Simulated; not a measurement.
# KZnBH4Cl2: field gradients at two levels of theory

Cell: a computed structure from the Materials Project (it need not be an observed phase).

Space group P2_1/m (No. 11); a = 6.8798, b = 6.1854, c = 8.0458 Å, β = 101.36°.

```csv
site,Wyckoff,site symmetry,x,y,z
K,2e,m,0.5085,0.2500,0.2538
Zn,2e,m,0.9732,0.2500,0.6619
B,2e,m,0.1963,0.2500,0.8983
H7,2e,m,0.3713,0.2500,0.8977
H9,4f,1,0.1311,0.0794,0.8227
H13,2e,m,0.1407,0.2500,0.0325
Cl15,2e,m,0.0379,0.2500,0.3985
Cl17,2e,m,0.6478,0.2500,0.6642
```

One atom of each set is listed.

First run. The numbers come from a DFT calculation (PBE, plane waves and PAW, scalar-relativistic, 420 eV cutoff, Γ-centred 5×5×4 k-points, Fermi–Dirac smearing 0.05 eV).

| site | V_zz (10²¹ V/m²) | η |
| --- | --- | --- |
| K | -1.16 | 0.32 |
| Zn | 9.74 | 0.35 |
| B | -0.98 | 0.15 |
| H7 | 1.93 | 0.04 |
| H9 | 1.43 | 0.37 |
| H13 | 1.83 | 0.06 |
| Cl15 | 11.46 | 0.19 |
| Cl17 | 11.98 | 0.12 |

Second run. The same atoms and settings, except that the functional is r2SCAN and the cutoff is 500 eV.

**Question.** What does the second run give?

**Answer.** 

| site | V_zz | η | change of V_zz |
| --- | --- | --- | --- |
| K | -1.24 | 0.32 | -0.08 |
| Zn | 9.84 | 0.37 | +0.10 |
| B | -0.98 | 0.06 | 0.00 |
| H7 | 1.92 | 0.04 | -0.01 |
| H9 | 1.43 | 0.37 | 0.00 |
| H13 | 1.82 | 0.06 | -0.01 |
| Cl15 | 10.59 | 0.16 | -0.87 |
| Cl17 | 11.12 | 0.11 | -0.86 |

The largest change of V_zz is on Cl15, from 11.46 to 10.59. In per cent, |V_zz| changes by +6 on K, +1 on Zn, 0 on B, -1 to 0 on H, -8 to -7 on Cl (all sites that start above 0.5).

The lattice is static: at room temperature BH₄ may turn and average the couplings of its hydrogen.
For the second run: The largest force is 0.3 eV/Å, so the atoms aren't at the calculated equilibrium and relaxing them would move these values. With these PAW files V_zz is typically within 2 to 3 % of all-electron values, but misses above 10 % occur on Zn.

Of two timed runs behind this (inputs of 18 atoms), the shorter needed 51 s of wall time and the longer 99 s, on one thread of Arm Neoverse V2. Launch command: `dft run input.yaml --threads 1 --pin off --max-ram 2560MiB --backend cpu --events-out ev --progress --plain --runs-dir out`. The hosts were shared with other jobs. The program was a development build.
